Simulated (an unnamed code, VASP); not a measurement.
# Ir, level by level in two programs

```
Ir
1.0
     0.00000    1.91560    1.91560
     1.91560    0.00000    1.91560
     1.91560    1.91560    0.00000
Ir
1
Direct
  0.00000 0.00000 0.00000
```

Single points on this cell with VASP 6.6.1 and the unnamed code. Each row is one pair of runs. Alike in all rows: the unnamed code's potentials, cutoff: unnamed-code PAW, 420 eV.

```csv
level,spin,k mesh,smearing,"VASP's potentials, cutoff","gap on the k mesh at the Fermi level (eV), VASP","gap on the k mesh at the Fermi level (eV), the unnamed code","pressure (GPa), VASP","pressure (GPa), the unnamed code"
PBE,off,12 × 12 × 12,"fermi-dirac, width 0.05 eV","VASP PAW PBE potentials, release 64 (Ir), 520 eV",none,none,11.8,11.2
RPBE,off,12 × 12 × 12,"gaussian, width 0.02 eV","VASP PAW PBE potentials, release 64 (Ir), 520 eV",none,none,15.7,15.4
PBE,off,12 × 12 × 12,"gaussian, width 0.05 eV","VASP PAW PBE potentials, release 64 (Ir), 520 eV",none,?,11.8,?
LDA,"SOC, no magnetisation",9 × 9 × 9,"methfessel-paxton of order 1, width 0.2 eV","VASP PAW LDA potentials, release 64 (Ir_sv_GW), 600 eV",none,none,-4.3,-6.0
PBEsol,off,12 × 12 × 12,"fermi-dirac, width 0.05 eV","VASP PAW PBE potentials, release 64 (Ir), 520 eV",none,none,0.3,-0.7
```

Problem. Fill in what the unnamed code gave in row 3.

Solution. gap on the k mesh at the Fermi level (eV): none; pressure (GPa): 11.1.

A gap of «none» marks a metal or a gap that the smearing closes.

Caveats: so large a pressure means that the cell lies far from this level's equilibrium, or that cutoff or potentials fall short (some rows); the potentials were made for another functional, which shifts forces and pressure (VASP); the PAW data sets were made with another functional, which shifts forces and pressure a little (VASP); the PAW data sets come from PBE, with cores solved anew for the run's functional, which leaves a small shift of forces and pressure (unnamed code).

The runs don't all hold the same shells in valence.

Wall times: PBE single point in the unnamed code (2 runs), 0.79 to 0.91 s each on 1 to 2 threads; PBEsol single point in the unnamed code, 2.1 s on one thread. Between them, the runs used 1 to 2 threads of various AMD EPYC, Arm Neoverse and Intel Xeon processors. Each time covers all that its run computed. The hosts were shared with other jobs. The unnamed code was a development build.
